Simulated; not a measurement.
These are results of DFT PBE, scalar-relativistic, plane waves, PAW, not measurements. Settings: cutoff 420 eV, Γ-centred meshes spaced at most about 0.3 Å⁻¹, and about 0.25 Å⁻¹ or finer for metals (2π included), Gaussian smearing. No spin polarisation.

These are static total energies at zero pressure.

Two relaxed structures of ZrAs₂:

A.

```
CELL_PARAMETERS angstrom
4.95299 0.00000 0.00000
-2.47649 4.28941 0.00000
0.00000 0.00000 5.43002
ATOMIC_POSITIONS crystal
Zr 0.33333 0.66667 0.25000
Zr 0.66667 0.33333 0.75000
As 0.33333 0.66667 0.75000
As 0.66667 0.33333 0.25000
As 0.00000 0.00000 0.00000
As 0.00000 0.00000 0.50000
```

B.

```
CELL_PARAMETERS angstrom
-1.88064 1.88064 8.30596
1.88064 -1.88064 8.30596
1.88064 1.88064 -8.30596
ATOMIC_POSITIONS crystal
Zr 0.63710 0.63710 0.00000
Zr 0.36290 0.36290 0.00000
As 0.19263 0.19263 0.00000
As 0.80737 0.80737 0.00000
As 0.50000 0.00000 0.50000
As 0.00000 0.50000 0.50000
```

Task: Which is lower in energy, and by how much?

Result: B is lower, by 246 meV/atom. A has the Ni2In type, space group P6_3/mmc (No. 194), 19.2 Å³/atom and no gap on its mesh; B has space group I4/mmm (No. 139), 19.6 Å³/atom and no gap. Counting As atoms around Zr (those within 1.25 times the shortest such distance or 1.15 times the sum of covalent radii; a plus sign parts nearer from farther groups), A has Zr 5+6 and B has Zr 9. In A, Zr is surrounded by 5 As at 2.72–2.86 Å and 6 As at 3.17 Å; As on a site of symmetry -6m2 has 5 Zr at 2.72–2.86 Å and 6 As at 3.17 Å; As on a site of symmetry -3m is surrounded by 2 As at 2.72 Å, 6 As at 3.17 Å and 6 Zr at 3.17 Å. In B, around Zr lie 9 As at 2.82–2.95 Å; As on a site of symmetry 4mm is surrounded by 5 Zr at 2.82–2.83 Å; As on a site of symmetry mmm is surrounded by 4 As at 2.66 Å and 4 Zr at 2.95 Å. Both come from invented guesses. The lowest form computed isn't among them: it has space group Pnma (No. 62), 19.3 Å³/atom, is reached from a cell as deposited in COD and lies 88 meV/atom below the best shown.

Cells relaxed within their symmetry can be saddle points. Some candidate types were left out of the draw beforehand, so a known form may be missing.
